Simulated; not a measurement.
AlCu3: the effect of functional

Crystal: AlCu3.

```xyz
4
Lattice="0.0000 2.8880 2.8880 2.8880 0.0000 2.8880 2.8880 2.8880 0.0000" Properties=species:S:1:pos:R:3 pbc="T T T"
Cu    4.3320    4.3320    4.3320
Cu    1.4440    1.4440    1.4440
Cu    2.8880    2.8880    2.8880
Al    0.0000    0.0000    0.0000
```

The cell comes from a database or a generator and needn't be the stable form of this composition.

Alike in all runs:

```yaml
Program: an electronic-structure code
Task: band structure
Potentials_or_basis: all-electron LAPW, scalar-relativistic
Cutoff: 287 eV (chosen from the basis error)
Basis_error_allowed: 0.002 eV/atom
k_mesh: 8 × 8 × 8
Occupations: fermi-dirac, width 0.05 eV
Spin: no spin polarisation
```

```csv
functional,pressure (GPa)
PBEsol,?
LDA,-6.2
r2SCAN,0.3
```

Q: What does the run with functional PBEsol give?

A: Pressure -0.8 GPa.

Time and hardware: 3 timed runs behind this (inputs of 4 atoms) took 21 to 24 s of wall time each, on 2 threads of Intel Xeon Platinum 8259CL (Skylake/Cascade Lake). The hosts were shared, so the times are rough. The program was a development build.
